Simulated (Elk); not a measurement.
# Semilocal against TB-mBJ bands of MgSe (Fm-3m)

```
CELL_PARAMETERS angstrom
0.00000 2.72550 2.72550
2.72550 0.00000 2.72550
2.72550 2.72550 0.00000
ATOMIC_POSITIONS crystal
Mg 0.00000 0.00000 0.00000
Se 0.50000 0.50000 0.50000
```

The conventional cell has a = 5.451 Å, b = 5.451 Å, c = 5.451 Å, α = 90.00°, β = 90.00°, γ = 90.00°. Mg (atom 1) has 6 Se at 2.73 Å as nearest neighbours. Se (atom 2) is surrounded by 6 Mg at 2.73 Å.

Level of theory, where no other is named: PBEsol, all-electron APW+lo in Elk 11.2.3 with local patches, scalar-relativistic. k mesh 8×8×8, Fermi-Dirac smearing of 0.027 eV, RKmax 7.5. Cell and positions are as listed in the database, not relaxed.

Question: The PBEsol gap on a 16×16×16 mesh is 1.777 eV. What does the TB-mBJ potential give (16×16×16 mesh)?

Answer: 2.886 eV with c = 1.215; the least direct gap is 3.929 eV.

Question: How do the optical peaks compare (independent particles; heights depend on the line widths given, and the highest peak can be another feature in each run)?

Answer: PBEsol:

* Window top: 20 eV
* Line width: 0.1905 eV
* Further gaussian width: 0.3 eV
* Highest loss peak energy x: 17.07 eV
* Highest loss peak height x: 3.455
* Highest eps2 peak energy x: 5.114 eV
* Highest eps2 peak height x: 14.4
* Refractive index at 1 eV, x-polarised: 2.74

TB-mBJ:

```
Window top                            : 20 eV
Line width                            : 0.1088 eV
Further gaussian width                : 0.3 eV
Highest loss peak energy x            : 17.78 eV
Highest loss peak height x            : 3.576
Highest eps2 peak energy x            : 6.068 eV
Highest eps2 peak height x            : 13.45
Refractive index at 1 eV, x-polarised : 2.39
Refractive index at 2 eV, x-polarised : 2.466
```

Question: How do the band masses compare? Directions are Cartesian, branches that no parabola fits are left out, and branches are counted from each run's own edge, so equal numbers needn't be the same band.

Answer: PBEsol:

| Item | Value |
| --- | --- |
| Band gap | 1.777 eV |

```tsv
side	k a (r.l.u.)	k b (r.l.u.)	k c (r.l.u.)	direction	number	level from edge (eV)	band mass (mₑ)
conduction	0.5	0.5	0	100	1	0	0.234
conduction	0.5	0.5	0	001	1	0	0.485
conduction	0.5	0.5	0	110	1	0	0.234
conduction	0.5	0.5	0	111	1	0	0.283
valence	0	0	0	100	3	0	-0.16
valence	0	0	0	100	2	0	-0.777
valence	0	0	0	100	1	0	-0.777
valence	0	0	0	110	3	0	-0.134
valence	0	0	0	110	2	0	-0.777
valence	0	0	0	111	3	0	-0.127
valence	0	0	0	111	2	0	-2.13
valence	0	0	0	111	1	0	-2.13
```

TB-mBJ:

| Property | Result |
| --- | --- |
| Band gap | 2.886 eV |

```
      side  k a (r.l.u.)  k b (r.l.u.)  k c (r.l.u.)  direction  number  level from edge (eV)  band mass (mₑ)
conduction           0.5           0.5             0        100       1                     0           0.281
conduction           0.5           0.5             0        001       1                     0           0.517
conduction           0.5           0.5             0        110       1                     0           0.281
conduction           0.5           0.5             0        111       1                     0           0.332
   valence             0             0             0        100       3                     0          -0.242
   valence             0             0             0        100       2                     0          -0.863
   valence             0             0             0        100       1                     0          -0.863
   valence             0             0             0        110       3                     0          -0.192
   valence             0             0             0        110       2                     0          -0.863
   valence             0             0             0        110       1                     0           -10.1
   valence             0             0             0        111       3                     0           -0.18
   valence             0             0             0        111       2                     0           -2.21
   valence             0             0             0        111       1                     0           -2.21
```

Question: On TB-mBJ bands, with local fields and a 10×10×10 mesh, what does TDDFT give with the random-phase approximation with local fields?

Answer: 

- Window top: 20 eV
- Line width: 0.1088 eV
- Further gaussian width: 0.3 eV
- Highest loss peak energy x: 17.64 eV
- Highest loss peak height x: 3.155
- Highest eps2 peak energy x: 6.065 eV
- Highest eps2 peak height x: 10.2
- Refractive index at 1 eV, x-polarised: 2.191
- Refractive index at 2 eV, x-polarised: 2.255

Question: How do the TB-mBJ gap and conduction levels move with ln V (eV, read on the k mesh of the ground-state run, against the valence maximum; volume scaled by ±2 % with shape and fractional positions held)?

Answer: 

```
Gap slope      : -1.513 eV
TB-mBJ c slope : -0.1206
```

```csv
name,level slope (eV)
Gamma,-7.09
L,-1.25
K,-1.07
X,-1.51
W,-3.67
```

Question: And with spin-orbit coupling (10×10×10 mesh, c = 1.215)?

Answer: The gap on the mesh becomes 2.760 eV (second variation, which gives heavy p splittings somewhat low).

Keep in mind: no spin-orbit coupling on heavy atoms; an audit marked the listed cell as up to 0.3 per cent off later refinements; TB-mBJ has no energy functional, levels alone carry meaning; semilocal gaps are low, and what follows the gap (onsets, screening, light masses) shifts with it; this read-out of Elk was held against a second program or published values on a few crystals only; spectra summed at the mesh points alone; TB-mBJ tends to narrow bands, so its masses often come out heavy; local fields cut at few waves; the program warns of few empty states or of its linearisation energies.

Time and hardware: 11 timed runs behind this (inputs of 2 atoms) needed 4.6 to 71 s of wall time each (median 12 s), on one thread of Arm Neoverse V2. Launch command: `OMP_NUM_THREADS=1 elk`. The hosts were shared with other jobs, which can slow a run.
